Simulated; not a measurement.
MnV (Pm-3m), DFT, PBE, all-electron PAW with datasets made for the crystal, scalar-relativistic.

Command: `dft run input.yaml --threads 2 --pin off --max-ram 5120MiB --backend cpu --events-out ev --progress --plain --runs-dir out`

```yaml
crystal:
  lattice:
    - [2.9, 0.0, 0.0]
    - [0.0, 2.9, 0.0]
    - [0.0, 0.0, 2.9]
  atoms:
    - { symbol: Mn, position: [0.0, 0.0, 0.0], spin: 4.0, spin_axis: [1.0, 0.0, 0.0] }
    - { symbol: V, position: [0.5, 0.5, 0.5], spin: 2.0, spin_axis: [1.0, 0.0, 0.0] }
magnetization:
  noncollinear: true
  spin_spiral: { q: [0.5, 0.5, 0.0] }
kpoints:
  mp_grid: { grid: [12, 12, 12] }
scf:
  occupations: { method: fermi_dirac, width: 0.05 }
  lower_state_search: "off"
hamiltonian:
  xc: pbe
  pseudopotentials: { kind: all_electron, datasets: crystal }
output:
  eigenvalues: false
```

Q: How does this run end?

A: The program refused the input. Datasets made for the crystal don't serve non-collinear moments.
```
Error: hamiltonian.pseudopotentials.datasets: crystal, beside a feature not held to (magnetization.noncollinear: true (seeded moments / magnetic spinor_matrix: blocks outside magnetic_configurations: / constraints / a magnetic field); magnetization.noncollinear: true (starting moments on no common axis / none beside spinor_matrix: blocks / a magnetic field across the moments / constraints lacking a seeded axis / a spin spiral); magnetization.spin_spiral) — the datasets of this kind: all_electron run are made for its crystal, and no such run has been held to what stands beside, or a reason given rules it out; change each as told or leave it out, or set another kind (and leave the keys of all_electron out)
```

Timing: the run behind this (2 atoms in its input) lasted 0.17 s of wall time on 2 threads of Intel Xeon 6975P-C (Granite Rapids), with a peak memory of 0.15 GiB. The host was shared, so the time is rough. The program was a development build.
